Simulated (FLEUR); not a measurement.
# CuAu (P4/mmm) in FLEUR: further runs

Runs on CuAu. Level: BLYP. Tasks: band structure, equation of state.

All numbers are computed with FLEUR MaX-R8.1 (later development tree); they aren't measurements. Logs are shortened: lines on timing, memory, paths and dates and some standing lists are left out, and cuts for length are marked.

**1. Starting point**

The structure is tetragonal, space group P4/mmm (No. 123). The conventional cell has a = 2.811 Å, b = 2.811 Å, c = 3.685 Å, α = 90.00°, β = 90.00°, γ = 90.00°. Around Au (site symmetry 4/mmm) lie 8 Cu at 2.71 Å and 4 Au at 2.81 Å. Around Cu (site symmetry 4/mmm) lie 8 Au at 2.71 Å and 4 Cu at 2.81 Å.

**2. Band structure, BLYP**

inp.xml

```xml
<?xml version="1.0" encoding="UTF-8" standalone="no"?>
<fleurInput fleurInputVersion="0.39">
   <comment>
      CuAu                                                                                                
   </comment>
   <calculationSetup>
      <cutoffs Kmax="4.14" Gmax="12.8" GmaxXC="12.8" numbands="0"/>
      <scfLoop itmax="60" minDistance="0.00001" maxIterBroyd="15" imix="Anderson" alpha="0.05" precondParam="0.0" spinf="2.0" sdNocoIR="T"/>
      <coreElectrons ctail="T" frcor="F" kcrel="0" coretail_lmax="0"/>
      <xcFunctional name="LibXC" relativisticCorrections="F">
         <LibXCName exchange="gga_x_b88" correlation="gga_c_lyp"/>
      </xcFunctional>
      <magnetism jspins="1"/>
      <soc l_soc="F" theta="0.0" phi="0.0" spav="F"/>
      <expertModes spex="0" secvar="F"/>
      <geometryOptimization l_f="F" forcealpha="1.0" forcemix="BFGS" epsdisp="0.00001" epsforce="0.00001"/>
      <ldaU l_linMix="F" mixParam="0.05" spinf="1.0"/>
   </calculationSetup>
   <cell>
      <bzIntegration valenceElectrons="38.0" mode="hist" fermiSmearingEnergy="0.00183747">
         <kPointListSelection listName="default-1"/>
         <!-- k-points included here -->
         <xi:include xmlns:xi="http://www.w3.org/2001/XInclude" href="kpts.xml"> </xi:include>
[... 33 lines left out ...]
            <stateOccupation state="(4s1/2)" spinUp="0.500000" spinDown="0.500000"/>
         </electronConfig>
         <energyParameters s="4" p="4" d="3" f="4"/>
         <lo type="SCLO" l="0" n="3" eDeriv="0"/>
         <lo type="SCLO" l="1" n="3" eDeriv="0"/>
         <lo type="SCLO" l="1" n="3" eDeriv="1"/>
         <lo type="SCLO" l="2" n="3" eDeriv="2"/>
         <lo type="SCLO" l="3" n="4" eDeriv="2"/>
      </species>
   </atomSpecies>
   <atomGroups>
      <atomGroup species="Gold (Au)">
         <relPos label="                   1">.0000000000 .0000000000 .0000000000</relPos>
         <force calculate="T" relaxXYZ="TTT"/>
      </atomGroup>
      <atomGroup species="Copper (Cu)">
         <relPos label="                   2">1.000/2.000 1.000/2.000 1.000/2.000</relPos>
         <force calculate="T" relaxXYZ="TTT"/>
      </atomGroup>
   </atomGroups>
   <output dos="F" band="F" slice="F">
      <checks vchk="F" cdinf="F"/>
      <bandDOS minEnergy="-.5*Htr" maxEnergy="0.5*Htr" sigma="0.015" storeEVData="T"/>
      <vacuumDOS vacdos="F" integ="F" star="F" nstars="0" locx1="0.0" locy1="0.0" locx2="0.0" locy2="0.0" nstm="0" tworkf="0.0"/>
      <unfoldingBand unfoldBand="F" supercellX="1" supercellY="1" supercellZ="1"/>
      <plotting iplot="0" polar="F">
         <plot TwoD="T" vec1="  1.0  0.0  0.0" vec2="  0.0  1.0  0.0" vec3="  0.0  0.0  1.0" zero="  0.0  0.0  0.0" file="plot"/>
      </plotting>
      <chargeDensitySlicing numkpt="0" minEigenval="0.0" maxEigenval="0.0" nnne="0" pallst="F"/>
      <specialOutput eonly="F"/>
      <moessbauerParams electricFieldGradient="T" isomerShift="T" coreHyperfine="T" valenceHyperfine="T"/>
      <magneticCircularDichroism mcd="F" energyLo="-10.0" energyUp="0.0"/>
   </output>
  <!-- We include the file relax.xml here to enable relaxations (see documentation) -->
  <xi:include xmlns:xi="http://www.w3.org/2001/XInclude" href="relax.xml"> <xi:fallback/> </xi:include>
</fleurInput>
```

crystal.txt

```
CuAu
&input cartesian=F /
2.8107494552  0.0000000000  0.0000000000
0.0000000000  2.8107494552  0.0000000000
0.0000000000  0.0000000000  3.6850000000
1.8897261246
1.0 1.0 1.0

2
79 0.0000000000  0.0000000000  0.0000000000
29 0.5000000000  0.5000000000  0.5000000000

&kpt div1=9 div2=9 div3=7 gamma=T /
```

inp.xml (bands)

```
<?xml version="1.0" encoding="UTF-8" standalone="no"?>
<fleurInput fleurInputVersion="0.39">
   <comment>
      CuAu                                                                                                
   </comment>
   <calculationSetup>
      <cutoffs Kmax="4.14" Gmax="12.8" GmaxXC="12.8" numbands="0"/>
      <scfLoop itmax="60" minDistance="0.00001" maxIterBroyd="15" imix="Anderson" alpha="0.05" precondParam="0.0" spinf="2.0" sdNocoIR="T"/>
      <coreElectrons ctail="T" frcor="F" kcrel="0" coretail_lmax="0"/>
      <xcFunctional name="LibXC" relativisticCorrections="F">
         <LibXCName exchange="gga_x_b88" correlation="gga_c_lyp"/>
      </xcFunctional>
      <magnetism jspins="1"/>
      <soc l_soc="F" theta="0.0" phi="0.0" spav="F"/>
      <expertModes spex="0" secvar="F"/>
      <geometryOptimization l_f="F" forcealpha="1.0" forcemix="BFGS" epsdisp="0.00001" epsforce="0.00001"/>
      <ldaU l_linMix="F" mixParam="0.05" spinf="1.0"/>
   </calculationSetup>
   <cell>
      <bzIntegration valenceElectrons="38.0" mode="hist" fermiSmearingEnergy="0.00183747">
         <kPointListSelection listName="path-1"/>
         <!-- k-points included here -->
         <xi:include xmlns:xi="http://www.w3.org/2001/XInclude" href="kpts.xml"> </xi:include>
      </bzIntegration>
      <!-- symmetry operations included here -->
[... 31 lines left out ...]
            <stateOccupation state="(4s1/2)" spinUp="0.500000" spinDown="0.500000"/>
         </electronConfig>
         <energyParameters s="4" p="4" d="3" f="4"/>
         <lo type="SCLO" l="0" n="3" eDeriv="0"/>
         <lo type="SCLO" l="1" n="3" eDeriv="0"/>
         <lo type="SCLO" l="1" n="3" eDeriv="1"/>
         <lo type="SCLO" l="2" n="3" eDeriv="2"/>
         <lo type="SCLO" l="3" n="4" eDeriv="2"/>
      </species>
   </atomSpecies>
   <atomGroups>
      <atomGroup species="Gold (Au)">
         <relPos label="                   1">.0000000000 .0000000000 .0000000000</relPos>
         <force calculate="T" relaxXYZ="TTT"/>
      </atomGroup>
      <atomGroup species="Copper (Cu)">
         <relPos label="                   2">1.000/2.000 1.000/2.000 1.000/2.000</relPos>
         <force calculate="T" relaxXYZ="TTT"/>
      </atomGroup>
   </atomGroups>
   <output dos="F" band="T" slice="F">
      <checks vchk="F" cdinf="F"/>
      <bandDOS minEnergy="-.5*Htr" maxEnergy="0.5*Htr" sigma="0.015" storeEVData="T"/>
      <vacuumDOS vacdos="F" integ="F" star="F" nstars="0" locx1="0.0" locy1="0.0" locx2="0.0" locy2="0.0" nstm="0" tworkf="0.0"/>
      <unfoldingBand unfoldBand="F" supercellX="1" supercellY="1" supercellZ="1"/>
      <plotting iplot="0" polar="F">
         <plot TwoD="T" vec1="  1.0  0.0  0.0" vec2="  0.0  1.0  0.0" vec3="  0.0  0.0  1.0" zero="  0.0  0.0  0.0" file="plot"/>
      </plotting>
      <chargeDensitySlicing numkpt="0" minEigenval="0.0" maxEigenval="0.0" nnne="0" pallst="F"/>
      <specialOutput eonly="F"/>
      <moessbauerParams electricFieldGradient="T" isomerShift="T" coreHyperfine="T" valenceHyperfine="T"/>
      <magneticCircularDichroism mcd="F" energyLo="-10.0" energyUp="0.0"/>
   </output>
  <!-- We include the file relax.xml here to enable relaxations (see documentation) -->
  <xi:include xmlns:xi="http://www.w3.org/2001/XInclude" href="relax.xml"> <xi:fallback/> </xi:include>
</fleurInput>
```

Potentials or basis: all-electron, FLAPW.

Started as:

```console
> inpgen -f crystal.txt -profile fastHighL
> # inp.xml edited to the form shown
> fleur_MPI
> fleur_MPI   # second run, on inp.xml (bands)
```

Standard output:

```text
Welcome to FLEUR        (www.flapw.de)
      MaX-Release 8.1          (www.max-centre.eu)
 func_ids         131         106         131         106
The functional 'Becke 88' is an exchange functional, it belongs to the 'GGA' family and is defined in the reference(s):
[1] A. D. Becke.,  Phys. Rev. A 38, 3098 (1988)
The functional 'Lee, Yang & Parr' is a correlation functional, it belongs to the 'GGA' family and is defined in the reference(s):
[1] C. Lee, W. Yang, and R. G. Parr.,  Phys. Rev. B 37, 785 (1988)
[2] B. Miehlich, A. Savin, H. Stoll, and H. Preuss.,  Chem. Phys. Lett. 157, 200 (1989)
 Using same functional for VXC and EXC

 ========== k-point set info ==========
 Selected k-point list: default-1
 k-point list type: mesh
 9 x 9 x 7
 Number of k points: 60

 ------------Calculation Setup---------------------------
 Number of MPI-tasks      :            1
 Number of PE/node        :            1
 Number of OMP-threads    :            1
 Most efficient MPI parallelization for:
           1           2           3           4           5           6          10          12          15          20          30          60
 Additional eigenvalue parallelization possible
 Number of basis functions:          315
 Approximate size of matrices (H+S) per k-point:         0.001 GB
 --------------------------------------------------------
 Iteration:     1   Distance:      52.54939108 me/bohr^3
 Iteration:     2   Distance:      49.55323552 me/bohr^3
 Iteration:     3   Distance:      24.34559522 me/bohr^3
 Iteration:     4   Distance:       9.55498037 me/bohr^3
 Iteration:     5   Distance:       6.78009284 me/bohr^3
 Iteration:     6   Distance:       3.76393902 me/bohr^3
 Iteration:     7   Distance:       2.46404790 me/bohr^3
 Iteration:     8   Distance:       0.87861548 me/bohr^3
 Iteration:     9   Distance:       0.09767596 me/bohr^3
 Iteration:    10   Distance:       0.10208564 me/bohr^3
 Iteration:    11   Distance:       0.00756728 me/bohr^3
 Iteration:    12   Distance:       0.00579287 me/bohr^3
 Iteration:    13   Distance:       0.00108743 me/bohr^3
 Iteration:    14   Distance:       0.00303447 me/bohr^3
 Iteration:    15   Distance:       0.00034534 me/bohr^3
 Iteration:    16   Distance:       0.00023276 me/bohr^3
 Iteration:    17   Distance:       0.00010482 me/bohr^3
 Iteration:    18   Distance:       0.00003848 me/bohr^3
 Iteration:    19   Distance:       0.00002219 me/bohr^3
 Iteration:    20   Distance:       0.00001433 me/bohr^3
 Iteration:    21   Distance:       0.00000535 me/bohr^3

 ********************************************************************
 Run finished successfully
 Stop message:
   all done
 ********************************************************************
```

It took 44 s on 1 thread of Arm Neoverse V2, shared host; peak memory 0.06 GiB.

What came out:

```yaml
Free_energy: -563392.4944 eV
Band_gap_along_the_path: none (metal or under the smearing width)
Valence_electrons_inside_the_program's_atomic_spheres: Au 17.09; Cu 18.17 (radii Au 2.37, Cu 2.37 bohr)
```

Levels at the corners of the path, in eV from the Fermi level:
```csv
point,band 16,band 17,band 18,band 19,band 20,band 21,band 22,band 23
Γ,-2.21,-1.75,-1.52,-1.52,2.20,7.96,10.03,10.03
X,-3.01,-2.47,-2.25,-0.90,-0.16,9.51,9.61,11.35
M,-1.69,-1.42,-1.42,0.80,0.80,5.10,6.73,10.09
Γ,-2.21,-1.75,-1.52,-1.52,2.20,7.96,10.03,10.03
Z,-2.79,-2.41,-2.38,-2.38,-2.04,14.65,14.65,14.65
R,-1.79,-1.65,-1.60,-0.86,-0.85,2.61,4.31,16.06
A,-2.21,-1.70,-1.68,5.18,5.62,5.62,6.00,7.11
Z,-2.79,-2.41,-2.38,-2.38,-2.04,14.65,14.65,14.65
X,-3.01,-2.47,-2.25,-0.90,-0.16,9.51,9.61,11.35
R,-1.79,-1.65,-1.60,-0.86,-0.85,2.61,4.31,16.06
M,-1.69,-1.42,-1.42,0.80,0.80,5.10,6.73,10.09
A,-2.21,-1.70,-1.68,5.18,5.62,5.62,6.00,7.11
```

Core levels (eV from the Fermi level):
```
atom                                                                                                                                                                                                                                     levels
1 Au  1s1/2 -80663.0, 2s1/2 -14219.1, 2p1/2 -13633.7, 2p3/2 -11797.2, 3s1/2 -3354.0, 3p1/2 -3091.2, 3p3/2 -2685.9, 4s1/2 -726.1, 3d3/2 -2250.3, 3d5/2 -2163.2, 4p1/2 -614.1, 4p3/2 -516.9, 4d3/2 -333.8, 4d5/2 -315.7, 4f5/2 -81.0, 4f7/2 -77.1
2 Cu                                                                                                                                                                                   1s1/2 -8849.3, 2s1/2 -1060.2, 2p1/2 -928.7, 2p3/2 -908.2
```

Caveat: spin-orbit coupling is left out, which moves the levels of the heavy elements.

**3. Equation of state, BLYP, 13.68 Å³/atom (volume scaled by 0.94)**

Changes to inp.xml since step 2:

```diff
@@ -6,3 +6,3 @@
    <calculationSetup>
-      <cutoffs Kmax="4.14" Gmax="12.8" GmaxXC="12.8" numbands="0"/>
+      <cutoffs Kmax="4.26" Gmax="13.2" GmaxXC="13.2" numbands="0"/>
       <scfLoop itmax="60" minDistance="0.00001" maxIterBroyd="15" imix="Anderson" alpha="0.05" precondParam="0.0" spinf="2.0" sdNocoIR="T"/>
@@ -26,3 +26,3 @@
       <xi:include xmlns:xi="http://www.w3.org/2001/XInclude" href="sym.xml"> </xi:include>
-      <bulkLattice scale="1.0">
+      <bulkLattice scale="0.9795861087">
          <bravaisMatrix>
@@ -36,3 +36,3 @@
       <species name="Gold (Au)" element="Au" atomicNumber="79">
-         <mtSphere radius="2.37" gridPoints="783" logIncrement="0.017"/>
+         <mtSphere radius="2.3" gridPoints="783" logIncrement="0.017"/>
          <atomicCutoffs lmax="9" lnonsphr="9"/>
@@ -51,3 +51,3 @@
       <species name="Copper (Cu)" element="Cu" atomicNumber="29">
-         <mtSphere radius="2.37" gridPoints="783" logIncrement="0.016"/>
+         <mtSphere radius="2.3" gridPoints="783" logIncrement="0.016"/>
          <atomicCutoffs lmax="9" lnonsphr="9"/>
```

Potentials or basis: all-electron, FLAPW.

Started as:

```console
> inpgen -f crystal.txt -profile fastHighL
> # inp.xml edited to the form shown
> fleur_MPI
```

Standard output:

```text
Welcome to FLEUR        (www.flapw.de)
      MaX-Release 8.1          (www.max-centre.eu)
 func_ids         131         106         131         106
The functional 'Becke 88' is an exchange functional, it belongs to the 'GGA' family and is defined in the reference(s):
[1] A. D. Becke.,  Phys. Rev. A 38, 3098 (1988)
The functional 'Lee, Yang & Parr' is a correlation functional, it belongs to the 'GGA' family and is defined in the reference(s):
[1] C. Lee, W. Yang, and R. G. Parr.,  Phys. Rev. B 37, 785 (1988)
[2] B. Miehlich, A. Savin, H. Stoll, and H. Preuss.,  Chem. Phys. Lett. 157, 200 (1989)
 Using same functional for VXC and EXC

 ========== k-point set info ==========
 Selected k-point list: default-1
 k-point list type: mesh
 9 x 9 x 7
 Number of k points: 60

 ------------Calculation Setup---------------------------
 Number of MPI-tasks      :            1
 Number of PE/node        :            1
 Number of OMP-threads    :            1
 Most efficient MPI parallelization for:
           1           2           3           4           5           6          10          12          15          20          30          60
 Additional eigenvalue parallelization possible
 Number of basis functions:          321
 Approximate size of matrices (H+S) per k-point:         0.002 GB
 --------------------------------------------------------
 Iteration:     1   Distance:      54.29174466 me/bohr^3
 Iteration:     2   Distance:      51.22426130 me/bohr^3
 Iteration:     3   Distance:      24.00239566 me/bohr^3
 Iteration:     4   Distance:       8.91251087 me/bohr^3
 Iteration:     5   Distance:       6.39053989 me/bohr^3
 Iteration:     6   Distance:       3.78019844 me/bohr^3
 Iteration:     7   Distance:       1.99002336 me/bohr^3
 Iteration:     8   Distance:       0.85521849 me/bohr^3
 Iteration:     9   Distance:       0.14244617 me/bohr^3
 Iteration:    10   Distance:       0.11038136 me/bohr^3
 Iteration:    11   Distance:       0.01638671 me/bohr^3
 Iteration:    12   Distance:       0.00931356 me/bohr^3
 Iteration:    13   Distance:       0.00078621 me/bohr^3
 Iteration:    14   Distance:       0.00171914 me/bohr^3
 Iteration:    15   Distance:       0.00025155 me/bohr^3
 Iteration:    16   Distance:       0.00017981 me/bohr^3
 Iteration:    17   Distance:       0.00010190 me/bohr^3
 Iteration:    18   Distance:       0.00003644 me/bohr^3
 Iteration:    19   Distance:       0.00002003 me/bohr^3
 Iteration:    20   Distance:       0.00000517 me/bohr^3

 ********************************************************************
 Run finished successfully
 Stop message:
   all done
 ********************************************************************
```

Wall time 41 s (1 thread of Arm Neoverse V2, shared host); peak memory 0.09 GiB.

What came out:

```yaml
Free_energy: -563392.2654 eV
Band_gap_on_the_k_mesh: none (metal or under the smearing width)
Valence_electrons_inside_the_program's_atomic_spheres: Au 16.89; Cu 18.10 (radii Au 2.3, Cu 2.3 bohr)
```

**4. Equation of state, BLYP, 13.97 Å³/atom (volume scaled by 0.96)**

Changes to inp.xml since step 3:

```diff
@@ -26,3 +26,3 @@
       <xi:include xmlns:xi="http://www.w3.org/2001/XInclude" href="sym.xml"> </xi:include>
-      <bulkLattice scale="0.9795861087">
+      <bulkLattice scale="0.9864848297">
          <bravaisMatrix>
```

Started as:

```console
> inpgen -f crystal.txt -profile fastHighL
> # inp.xml edited to the form shown
> fleur_MPI
```

It took 42 s on 1 thread of Arm Neoverse V2, shared host; peak memory 0.09 GiB.

Results (log left out):

| Quantity | Value |
| --- | --- |
| Free energy | -563392.3577 eV |
| Band gap on the k mesh | none (metal or under the smearing width) |
| Valence electrons inside the program's atomic spheres | Au 16.87; Cu 18.07 (radii Au 2.3, Cu 2.3 bohr) |

**5. Equation of state, BLYP, 14.56 Å³/atom**

Changes to inp.xml since step 4:

```diff
@@ -26,3 +26,3 @@
       <xi:include xmlns:xi="http://www.w3.org/2001/XInclude" href="sym.xml"> </xi:include>
-      <bulkLattice scale="0.9864848297">
+      <bulkLattice scale="1.0000000000">
          <bravaisMatrix>
```

Started as:

```console
> inpgen -f crystal.txt -profile fastHighL
> # inp.xml edited to the form shown
> fleur_MPI
```

Wall time 46 s (1 thread of Arm Neoverse V2, shared host); peak memory 0.09 GiB.

It converged, with:

```
Free energy                                           : -563392.4924 eV
Band gap on the k mesh                                : none (metal or under the smearing width)
Valence electrons inside the program's atomic spheres : Au 16.84; Cu 18.02 (radii Au 2.3, Cu 2.3 bohr)
```

**6. Equation of state, BLYP, 15.14 Å³/atom (volume scaled by 1.04)**

Changes to inp.xml since step 5:

```diff
@@ -26,3 +26,3 @@
       <xi:include xmlns:xi="http://www.w3.org/2001/XInclude" href="sym.xml"> </xi:include>
-      <bulkLattice scale="1.0000000000">
+      <bulkLattice scale="1.0131594038">
          <bravaisMatrix>
```

Potentials or basis: all-electron, FLAPW.

Started as:

```console
> inpgen -f crystal.txt -profile fastHighL
> # inp.xml edited to the form shown
> fleur_MPI
```

Wall time 48 s (1 thread of Arm Neoverse V2, shared host); peak memory 0.09 GiB.

It converged, with:

* Free energy: -563392.5728 eV
* Band gap on the k mesh: none (metal or under the smearing width)
* Valence electrons inside the program's atomic spheres: Au 16.81; Cu 17.97 (radii Au 2.3, Cu 2.3 bohr)

**7. Equation of state, BLYP, 15.43 Å³/atom (volume scaled by 1.06)**

Changes to inp.xml since step 6:

```diff
@@ -26,3 +26,3 @@
       <xi:include xmlns:xi="http://www.w3.org/2001/XInclude" href="sym.xml"> </xi:include>
-      <bulkLattice scale="1.0131594038">
+      <bulkLattice scale="1.0196128224">
          <bravaisMatrix>
```

Started as:

```console
> inpgen -f crystal.txt -profile fastHighL
> # inp.xml edited to the form shown
> fleur_MPI
```

It took 49 s on 1 thread of Arm Neoverse V2, shared host; peak memory 0.09 GiB.

It converged, with:

| Item | Value |
| --- | --- |
| Free energy | -563392.5961 eV |
| Band gap on the k mesh | none (metal or under the smearing width) |
| Valence electrons inside the program's atomic spheres | Au 16.80; Cu 17.95 (radii Au 2.3, Cu 2.3 bohr) |

**8. Equation of state, BLYP**

This step only gathers the single runs of the series.

Results:

| Property | Result |
| --- | --- |
| Equilibrium volume | 16.07 Å³/atom (rough: see the caveat) |
| Bulk modulus at fixed shape and positions | 111 GPa (rough) |

Energy against volume, from the lowest point:
| volume (Å³/atom) | energy (meV/atom) |
| --- | --- |
| 13.683 | 165.38 |
| 13.974 | 119.22 |
| 14.556 | 51.84 |
| 15.139 | 11.68 |
| 15.430 | 0.00 |

Caveat: the minimum lies near or beyond the end of the volumes run; the cell was scaled at fixed shape and fractional positions, which overstates the stiffness of a crystal with free parameters, most of all of layers and chains.
